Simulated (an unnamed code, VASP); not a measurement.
One calculation of Hf2S, two programs

The input INCAR:

```
SYSTEM = Hf2S
PREC = Accurate
ENCUT = 520
EDIFF = 1E-7
ISMEAR = -1
SIGMA = 0.05
LREAL = .FALSE.
LASPH = .TRUE.
NELM = 100
ALGO = Normal
ISIF = 2
LWAVE = .FALSE.
LCHARG = .FALSE.
GGA = PE
NBANDS = 35
```

The input KPOINTS:

```
regular mesh
0
G
  9 9 3
  0 0 0
```

File POSCAR:

```
Hf2S
1.0
    3.3742737662      0.0000000000      0.0000000000
   -1.6871368831      2.9222068008      0.0000000000
    0.0000000000      0.0000000000     11.7174070300
Hf S
4 2
Direct
    0.3413330000      0.6597560000      0.1003580000
    0.6693530000      0.3429710000      0.6022070000
    0.3264080000      0.6690370000      0.3946180000
    0.6534750000      0.3397600000      0.9024220000
   -0.0164320000     -0.0038380000      0.2482260000
   -0.0065200000     -0.0174960000      0.7517880000
```

Contents of input.yaml:

```yaml
crystal:
  lattice:
    - [3.3742737662, 0.0, 0.0]
    - [-1.6871368831, 2.9222068008, 0.0]
    - [0.0, 0.0, 11.71740703]
  atoms:
    - { symbol: Hf, position: [0.341333, 0.659756, 0.100358] }
    - { symbol: Hf, position: [0.669353, 0.342971, 0.602207] }
    - { symbol: Hf, position: [0.326408, 0.669037, 0.394618] }
    - { symbol: Hf, position: [0.653475, 0.33976, 0.902422] }
    - { symbol: S, position: [-0.016432, -0.003838, 0.248226] }
    - { symbol: S, position: [-0.00652, -0.017496, 0.751788] }
hamiltonian:
  xc: pbe
  pseudopotentials: { kind: paw }
kpoints:
  mp_grid: { grid: [9, 9, 3] }
scf:
  occupations: { method: fermi_dirac, width: 0.05 }
output:
  forces: true
  stress: true
  eigenvalues: true
```

Change from the starting cell: atoms moved at random, drawn with an rms of 0.05 Å.

Alike in both runs: task single point; functional PBE; k mesh 9 × 9 × 3; occupations fermi-dirac, width 0.05 eV; no spin polarisation.

```csv
,VASP,unnamed code
version,VASP 6.6.1,unnamed code
potentials or method,"VASP PAW PBE potentials, release 64 (Hf_pv, S)",unnamed-code PAW
plane-wave cutoff (eV),520,420
valence electrons in the cell,52,116
```

```csv
,VASP,unnamed code,unnamed code less VASP
gap on the k mesh at the Fermi level (eV),none,none,-
pressure (GPa),1.9,2.5,+0.59
largest component of the traceless stress (GPa),0.88,0.93,+0.042
rms of the force components (eV/Å),0.327,0.331,+0.0037
```

Atom by atom the forces differ by 0.010 eV/Å (rms over components). A gap of «none» marks a metal or a gap that the smearing closes. The two sets of potentials don't hold the same shells in valence.

The runs have no spin-orbit coupling, so splittings on Hf are missing.

Cost of the runs:

|  | VASP | unnamed code |
| --- | --- | --- |
| wall time | not given | 51 s |
| run on | 1 core | 2 threads |
| processor | Intel Xeon 6975P-C (Granite Rapids) | AMD EPYC 7R43 (Zen 3) |
| launch command | `mpirun -np 1 vasp_std > vasp.out` | `dft run input.yaml --threads 2 --pin off --max-ram 5120MiB --backend cpu --events-out ev --progress --plain --runs-dir out` |

Each run was timed once on a host shared with other jobs, which can slow it. A time includes anything else that the run computed. The unnamed code was a development build.
